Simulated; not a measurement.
Input and command of a calculation (plane waves; scalar-relativistic PAW potentials unless the input names others):

```yaml
crystal:
  lattice:
    - [2.8941129565, 0.0, 0.0]
    - [0.0116739775, 2.8940894117, 0.0]
    - [0.0, 0.0, 29.0030667537]
  atoms:
    - { symbol: O, position: [0.5000152362, 0.5002130218, 0.2645481586] }
    - { symbol: Cu, position: [0.5001741253, 0.0002139545, 0.3025688955] }
    - { symbol: O, position: [0.5002918886, 0.5002154906, 0.3462787514] }
    - { symbol: Cu, position: [0.0002965037, 0.5002750993, 0.3901011703] }
    - { symbol: O, position: [0.5003022424, 0.5003459828, 0.4338889198] }
    - { symbol: Cu, position: [0.5003783403, 0.0003534143, 0.4776517389] }
    - { symbol: O, position: [0.5004505502, 0.500360184, 0.5217657667] }
    - { symbol: Cu, position: [0.0004549594, 0.5004405271, 0.5655857601] }
    - { symbol: O, position: [0.500460712, 0.500519075, 0.6092989137] }
    - { symbol: Cu, position: [0.5005237624, 0.000522821, 0.6534107851] }
    - { symbol: O, position: [0.5005937064, 0.5005283623, 0.6970677662] }
    - { symbol: Cu, position: [0.0005948535, 0.5005489479, 0.7378333736] }
basis:
  ecutwfc: 420
kpoints:
  mp_grid: { grid: [12, 12, 1] }
hamiltonian:
  xc: pbesol
  pseudopotentials: { kind: nc }
scf:
  occupations: { method: gaussian, width: 0.1 }
  max_iter: 100
output:
  forces: true
  eigenvalues: true
efield:
  axis: 3
  dipole_correction: true
  ramp_width: 0.04
magnetization:
  spin_polarized: true
  spin_orbit: true
```

```bash
dft run input.yaml --threads 2 --pin off --max-ram 5120MiB --backend cpu --events-out ev --progress --plain --runs-dir out
```

Question: What will the program do with this input?

Answer: The program refuses it, because of spin-orbit coupling on scalar files and without noncollinear: true (magnetization: not typed → {"spin_polarized": true, "spin_orbit": true}; hamiltonian.pseudopotentials: not typed → {"kind": "nc"}). Without those keys it is accepted.

Abridged log:
```
Error: 2 input errors — fix all and re-run
  1. inconsistent input (magnetization.spin_orbit, magnetization.noncollinear): true requires noncollinear: true — spin–orbit coupling acts on 2-spinor wavefunctions; set both flags
  2. inconsistent input (magnetization.spin_orbit, hamiltonian.pseudopotentials.kind): true requires a fully-relativistic hamiltonian.pseudopotentials.kind (nc_fr or paw_fr), or kind: all_electron without datasets and paw, which then solves Dirac's equation on LAPW. paw_fr resolves this project's PAW files (source: dft) by j as it reads them
```